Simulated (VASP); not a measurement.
# BaO (P6_3/mmc) in VASP: settings compared, part 2 of 2

VASP 6.6.1. Earlier steps stand in the parts before.

### Step 3. Single point, HSE(alpha, omega)

The input, POSCAR:

```
BaO
1.0
    3.8186334614      0.0000000000      0.0000000000
   -1.9093167307      3.3070335853      0.0000000000
    0.0000000000      0.0000000000      6.6541991900
Ba O
2 2
Direct
    0.6666666667      0.3333333333      0.7500000000
    0.3333333333      0.6666666667      0.2500000000
    0.0000000000      0.0000000000      0.0000000000
    0.0000000000      0.0000000000      0.5000000000
```

The input, INCAR.step1:

```
ALGO     = Normal         # electronic algorithm
EDIFF    = 1E-5           # SCF threshold, eV
ENCUT    = 520            # plane-wave cutoff, eV
GGA      = PE             # functional
ISIF     = 2              # what is computed and relaxed
ISMEAR   = -1             # smearing method
LASPH    = T              # aspherical terms in the spheres
LCHARG   = F              # write CHGCAR
LREAL    = F              # projectors in reciprocal space
LWAVE    = T              # write WAVECAR
NELM     = 100            # most SCF steps
PREC     = Accurate       # precision mode
SIGMA    = 0.05           # smearing width, eV
```

The input, INCAR.step2:

```
AEXX     = 0.25           # exact-exchange fraction
ALGO     = Normal         # electronic algorithm
EDIFF    = 1E-6           # SCF threshold, eV
ENCUT    = 520            # plane-wave cutoff, eV
GGA      = PE             # functional
HFSCREEN = 0.15           # screening, 1/A
ISIF     = 2              # what is computed and relaxed
ISMEAR   = -1             # smearing method
ISTART   = 1            
LASPH    = T              # aspherical terms in the spheres
LCHARG   = F              # write CHGCAR
LHFCALC  = T              # exact exchange
LREAL    = F              # projectors in reciprocal space
LWAVE    = F              # write WAVECAR
NELM     = 100            # most SCF steps
PREC     = Accurate       # precision mode
PRECFOCK = Fast         
SIGMA    = 0.05           # smearing width, eV
```

The input, KPOINTS:

```
k-points
0
Gamma
  4 4 2
```

Potentials or basis: VASP PAW PBE potentials, release 64 (Ba_sv, O).

Run with:

```sh
> cat potpaw_PBE.64/Ba_sv/POTCAR potpaw_PBE.64/O/POTCAR > POTCAR
> cp INCAR.step1 INCAR
> mpirun -np 1 vasp_std > vasp.out
> cp INCAR.step2 INCAR
> mpirun -np 1 vasp_std > vasp.out
```

OUTCAR:

```text
AEXX = 0.25
   EDIFF = 1E-6
   ENCUT = 520
   GGA = PE
   HFSCREEN = 0.15
   ISIF = 2
   ISMEAR = -1
   ISTART = 1
   LASPH = T
   LHFCALC = T
   LREAL = F
   NELM = 100
   PREC = Accurate
   PRECFOCK = Fast

 ion  position               nearest neighbor table
   1  0.667  0.333  0.750-   3 2.76   4 2.76   3 2.76   4 2.76   3 2.76   4 2.76   2 3.99   2 3.99
                             2 3.99   2 3.99   2 3.99   2 3.99
   2  0.333  0.667  0.250-   3 2.76   4 2.76   3 2.76   4 2.76   3 2.76   4 2.76   1 3.99   1 3.99
                             1 3.99   1 3.99   1 3.99   1 3.99
   3  0.000  0.000  0.000-   1 2.76   2 2.76   2 2.76   1 2.76   1 2.76   2 2.76
   4  0.000  0.000  0.500-   1 2.76   2 2.76   2 2.76   1 2.76   1 2.76   2 2.76

  LATTYP: Found a hexagonal cell.
 ALAT       =     3.8186334614
 C/A-ratio  =     1.7425603314

  Lattice vectors:

 A1 = (   3.8186334614,   0.0000000000,   0.0000000000)
 A2 = (  -1.9093167307,   3.3070335853,   0.0000000000)
 A3 = (   0.0000000000,   0.0000000000,   6.6541991900)

Analysis of symmetry for initial positions (statically):
=====================================================================
 Subroutine PRICEL returns:
 Original cell was already a primitive cell.

 Routine SETGRP: Setting up the symmetry group for a
 hexagonal supercell.

 Subroutine GETGRP returns: Found 24 space group operations
 (whereof 12 operations were pure point group operations)
 out of a pool of 24 trial point group operations.

The static configuration has the point symmetry D_3d.
 The point group associated with its full space group is D_6h.

Analysis of symmetry for dynamics (positions and initial velocities):
=====================================================================
 Subroutine PRICEL returns:
 Original cell was already a primitive cell.
[... 119 lines left out ...]
  Thomas-Fermi vector in A             =   2.322786
   LORBIT       =      0    0 simple, 1 ext, 2 COOP (PROOUT), +10 PAW based schemes
   GGA     = PE    functional components
   LHFCALC =     T    Hartree Fock is set to
   PRECFOCK=fast      Normal, Fast or Accurate (Low or Medium for compatibility)
   ENCUT4O =  -1.0   cutoff for four orbital integrals eV
   NKREDX  =     1    reduce k-point grid by
   NKREDY  =     1    reduce k-point grid by
   NKREDZ  =     1    reduce k-point grid by
   AEXX    =    0.2500 exact exchange contribution
   HFSCREEN=    0.1500 screening length (either q_TF or 0.3 A-1)
   HFSCREENC=   0.1500 screening length for correlation (either q_TF or 0.3 A-1)
   ENCUTFOCK=  -1.0 apply spherical cutoff to Coloumb kernel
   IVDW    =     0    specifies the selected vdW correction
   LEPSILON=     F    determine dielectric tensor
   LRPA    =     F    only Hartree local field effects (RPA)
 non-spin polarized calculation
  energy-cutoff  :      520.00
  volume of cell :       84.03
 maximum number of plane-waves:      2275
  NGX = 16; NGY = 16; NGZ = 28

 number of electron      32.0000006 magnetization

 Free energy of the ion-electron system (eV)
  ---------------------------------------------------
  ext. energy  EPLUGINS =         0.00000000
  ---------------------------------------------------
  free energy    TOTEN  =       -27.93875009 eV

  energy without entropy =      -27.93875009  energy(sigma->0) =      -27.93875009

 E-fermi :   2.0972     XC(G=0):  -7.9041

 val. band max:        1.0011375067   @ k =   0.0000   0.0000   0.0000
 cond. band min:       4.8407126391   @ k =   0.5000   0.0000   0.0000
 fundamental gap:      3.8395751324
 Fermi energy:         2.0972101471

 k-point     1 :       0.0000    0.0000    0.0000
  band No.  band energies     occupation
      1     -26.5924      2.00000
      2     -26.3456      2.00000
      3     -16.3428      2.00000
      4     -15.6344      2.00000
      5     -10.0326      2.00000
      6      -9.9874      2.00000
[... 173 lines left out ...]
     19       8.2367      0.00000
     20       8.2367      0.00000

------------------------ aborting loop because EDIFF is reached ----------------------------------------

  FORCE on cell =-STRESS in cart. coord.  units (eV):
  Direction    XX          YY          ZZ          XY          YZ          ZX
  --------------------------------------------------------------------------------------
  -------------------------------------------------------------------------------------
  Total       -0.2048087     -0.2048087     -0.2805021      0.0000000     -0.0000000      0.0000000
  in kB       -3.9049607     -3.9049607     -5.3481584      0.0000000     -0.0000000      0.0000000
  external PRESSURE =      -4.3860266 kB  Pullay stress =       0.0000000 kB

 VOLUME and BASIS-vectors are now :
 -----------------------------------------------------------------------------
  energy-cutoff  :      520.00
  volume of cell :       84.03
      direct lattice vectors                 reciprocal lattice vectors
     3.818633461  0.000000000  0.000000000     0.261873786  0.151192901  0.000000000
    -1.909316731  3.307033585  0.000000000     0.000000000  0.302385801  0.000000000
     0.000000000  0.000000000  6.654199190     0.000000000  0.000000000  0.150281044

 POSITION                                       TOTAL-FORCE (eV/Angst)
 -----------------------------------------------------------------------------------
      1.90932      1.10234      4.99065        -0.000000      0.000000     -0.000000
     -0.00000      2.20469      1.66355         0.000000      0.000000     -0.000000
      0.00000      0.00000      0.00000         0.000000      0.000000      0.000000
      0.00000      0.00000      3.32710         0.000000      0.000000      0.000000
 -----------------------------------------------------------------------------------
    total drift:                                0.000001     -0.000000     -0.000000

  FREE ENERGIE OF THE ION-ELECTRON SYSTEM (eV)
  ---------------------------------------------------
  free  energy   TOTEN  =       -27.9387500934 eV

  energy  without entropy=      -27.9387500934  energy(sigma->0) =      -27.93875009
```

It took 4.3 min on 1 thread of Intel Xeon Platinum 8559C (Emerald Rapids), shared host; peak memory 0.29 GiB.

Results:

```yaml
Free_energy: -27.9388 eV
Pressure: -0.4 GPa
Band_gap_on_the_k_mesh: 3.84 eV, indirect (least direct gap 3.92 eV)
```

Caveat: the k mesh is coarse (spacing up to 0.47 Å⁻¹), so the values aren't converged, least of all with exact exchange; the PAW data sets were made with another functional, which shifts forces and pressure a little; spin-orbit coupling is left out, which moves the levels of the heavy elements.

### Step 4. Single point, HSE(alpha, omega)

POSCAR is that of step 3.

INCAR.step1 is that of step 3.

Changes to INCAR.step2 since step 3:

```diff
@@ -5,3 +5,3 @@
 GGA      = PE             # functional
-HFSCREEN = 0.15           # screening, 1/A
+HFSCREEN = 0.2            # screening, 1/A
 ISIF     = 2              # what is computed and relaxed
```

KPOINTS is that of step 3.

Run with:

```sh
> cat potpaw_PBE.64/Ba_sv/POTCAR potpaw_PBE.64/O/POTCAR > POTCAR
> cp INCAR.step1 INCAR
> mpirun -np 1 vasp_std > vasp.out
> cp INCAR.step2 INCAR
> mpirun -np 1 vasp_std > vasp.out
```

Wall time 3.6 min (1 thread of Intel Xeon Platinum 8559C (Emerald Rapids), shared host); peak memory 0.29 GiB.

Results (log left out):

| Property | Result |
| --- | --- |
| Free energy | -27.6569 eV |
| Pressure | -0.4 GPa |
| Band gap on the k mesh | 3.68 eV, indirect (least direct gap 3.76 eV) |

Stress tensor (GPa, compression positive):
```
-0.33  0.00  0.00
 0.00 -0.33  0.00
 0.00  0.00 -0.48
```

Levels at points of the mesh, in eV from the valence-band top:
```tsv
k point	band 13	band 14	band 15	band 16	band 17	band 18	band 19	band 20
(0.00, 0.00, 0.00)	-1.06	-0.95	-0.95	0.00	4.46	5.29	5.50	6.56
(0.50, 0.00, 0.00)	-1.24	-0.75	-0.31	-0.08	3.68	6.22	6.38	8.57
(0.00, 0.00, 0.50)	-1.04	-1.04	-1.04	-1.04	5.40	5.40	6.95	6.95
(0.50, 0.00, 0.50)	-1.14	-1.14	-0.93	-0.93	5.04	5.04	6.88	6.88
```

Caveat: the k mesh is coarse (spacing up to 0.47 Å⁻¹), so the values aren't converged, least of all with exact exchange; the PAW data sets were made with another functional, which shifts forces and pressure a little; spin-orbit coupling is left out, which moves the levels of the heavy elements. A k mesh can miss the band edges.

### Step 5. The reference run

An earlier run on the cell as given: functional PBE; potentials or basis VASP PAW PBE potentials, release 64 (Ba_sv, O); cutoff 520 eV; k mesh 8 × 8 × 4; occupations fermi-dirac, width 0.05 eV; no spin polarisation.

- Pressure: 1.4 GPa
- Band gap on the k mesh: 2.38 eV, indirect (least direct gap 2.46 eV)

### Step 6. Summary

```csv
level,k mesh,screening parameter,grid for exact exchange (PRECFOCK),mesh quality,gap on the mesh (eV),pressure (GPa)
"HSE(alpha, omega)",4 × 4 × 2,0.1,Fast,coarse,4.02,-0.5
"HSE(alpha, omega)",4 × 4 × 2,0.15,Fast,coarse,3.84,-0.4
"HSE(alpha, omega)",4 × 4 × 2,0.2,Fast,coarse,3.68,-0.4
PBE,8 × 8 × 4,-,-,not flagged,2.38,1.4
```

Alike in all rows: task single point; potentials or basis VASP PAW PBE potentials, release 64 (Ba_sv, O); no spin polarisation; cell as given; cutoff (eV) 520; smearing fermi-dirac 0.05 eV.

Caveats: some runs use coarse meshes; spin-orbit coupling is left out, which moves the levels of the heavy elements; the PAW data sets were made with another functional, which shifts forces and pressure a little (some runs).

Absolute energies hang on the potentials; compare differences alone.
